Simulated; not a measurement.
Runs of the program on LiSi. Symmetry: Fd-3m, No. 227, cubic system. The conventional cell has a = 6.221 Å, b = 6.221 Å, c = 6.221 Å, α = 90.00°, β = 90.00°, γ = 90.00°. Around Si (site symmetry -43m) lie 4 Si at 2.69 Å and 4 Li at 2.69 Å. Around Li (site symmetry -43m) lie 4 Si at 2.69 Å and 4 Li at 2.69 Å. The cell comes from a database or a generator and needn't be the stable form of this composition.

```csv
level,gap on the mesh (eV),pressure (GPa),relaxed volume (Å³/atom)
RPBE,none,0.0,(b)
revPBE,none,0.0,(a)
LDA,none,0.0,14.04
BLYP,none,0.0,16.36
PBEsol,none,0.0,14.55
```

Alike in all rows: task relaxation of cell and atoms; potentials or basis built-in PAW; no spin polarisation; cell relaxed; k mesh 7 × 7 × 7; cutoff (eV) 420; smearing fermi-dirac 0.05 eV.

Estimate the missing entries.

(a) 15.40; (b) 15.45.

Caveats: the plane-wave basis is chosen anew once the cell has moved, so the energies of steps on either side of that aren't comparable; the PAW data sets come from PBE, with cores solved anew for the run's functional, which leaves a small shift of forces and pressure.

A gap of «none» marks a metal or a gap under the smearing width.

Wall time of the runs with 4 atoms in the input: LDA cell relaxation, 2.3 s; PBEsol cell relaxation, 2.4 s; revPBE cell relaxation, 2.4 s; RPBE cell relaxation, 2.5 s; BLYP cell relaxation, 3.3 s. They ran on 2 threads of Arm Neoverse V2. This isn't a like-for-like benchmark. The hosts were shared, so the times are rough. The program was a development build.
